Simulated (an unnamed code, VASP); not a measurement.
**Tl3Cl: VASP beside the unnamed code**

Contents of run.py:

```python
from ase.calculators.vasp import Vasp
from ase.dft.bandgap import bandgap
from ase.io import read

atoms = read('POSCAR')
calc = Vasp(
    directory='calc',
    xc='lda',
    pp='LDA',
    setups='gw',
    prec='Accurate',
    encut=550,
    ediff=1e-06,
    ismear=0,
    sigma=0.02,
    lreal=False,
    lasph=True,
    nelm=80,
    algo='Normal',
    isif=2,
    lwave=False,
    lcharg=True,
    lelf=True,
    lvhar=True,
    kpts=[6, 6, 6],
    gamma=True,
    nbands=34,
)
atoms.calc = calc

print('energy (eV):', atoms.get_potential_energy())
print('free energy (eV):', atoms.get_potential_energy(force_consistent=True))
print('forces (eV/A):')
print(atoms.get_forces())
print('stress (eV/A^3, Voigt):', atoms.get_stress())
print('Fermi level (eV):', calc.get_fermi_level())
gap, top, bottom = bandgap(calc)
print('band gap (eV):', gap, 'from (spin, k, band)', top, 'to', bottom)
```

POSCAR

```
Tl3Cl
1.0
    5.0136800000      0.0000000000      0.0000000000
    0.0000000000      5.0136800000      0.0000000000
    0.0000000000      0.0000000000      5.0136800000
Tl Cl
3 1
Direct
    0.5000000000      0.5000000000      0.0000000000
    0.5000000000      0.0000000000      0.5000000000
    0.0000000000      0.5000000000      0.5000000000
    0.0000000000      0.0000000000      0.0000000000
```

Contents of input.yaml:

```yaml
crystal:
  lattice:
    - [5.01368, 0.0, 0.0]
    - [0.0, 5.01368, 0.0]
    - [0.0, 0.0, 5.01368]
  atoms:
    - { symbol: Tl, position: [0.5, 0.5, 0.0] }
    - { symbol: Tl, position: [0.5, 0.0, 0.5] }
    - { symbol: Tl, position: [0.0, 0.5, 0.5] }
    - { symbol: Cl, position: [0.0, 0.0, 0.0] }
hamiltonian:
  xc: lda
  pseudopotentials: { kind: paw }
kpoints:
  mp_grid: { grid: [6, 6, 6] }
scf:
  occupations: { method: gaussian, width: 0.02 }
output:
  forces: true
  stress: true
  eigenvalues: true
```

The cell comes from a database or a generator and needn't be the stable form of this composition.

Alike in both runs: task single point; functional LDA; k mesh 6 × 6 × 6; occupations gaussian, width 0.02 eV; no spin polarisation.

|  | VASP | unnamed code |
| --- | --- | --- |
| version | VASP 6.6.1 | unnamed code |
| potentials or method | VASP PAW LDA potentials, release 64 (Tl_d_GW, Cl_GW) | unnamed-code PAW |
| plane-wave cutoff (eV) | 550 | 420 |
| valence electrons in the cell | 52 | 46 |

```csv
,VASP,unnamed code,unnamed code less VASP
gap on the k mesh at the Fermi level (eV),none,none,-
pressure (GPa),-4.0,-3.9,+0.05
```

A gap of «none» marks a metal or a gap that the smearing closes. The two sets of potentials don't hold the same shells in valence.

Caveats: the PAW data sets come from PBE, with cores solved anew for the run's functional, which leaves a small shift of forces and pressure (unnamed code). Spin-orbit coupling is left out, which matters for the levels of Tl.

Time and hardware:

|  | VASP | unnamed code |
| --- | --- | --- |
| wall time | not given | 1.9 s |
| run on | 1 core | 2 threads |
| processor | Intel Xeon Platinum 8488C (Sapphire Rapids) | Intel Xeon Platinum 8223CL (Skylake/Cascade Lake) |
| launch command | `python run.py` | `dft run input.yaml --threads 2 --pin off --max-ram 5632MiB --backend cpu --events-out ev --progress --plain --runs-dir out` |

Each run was timed once on a host shared with other jobs, which can slow it. A time includes anything else that the run computed. The unnamed code was a development build.
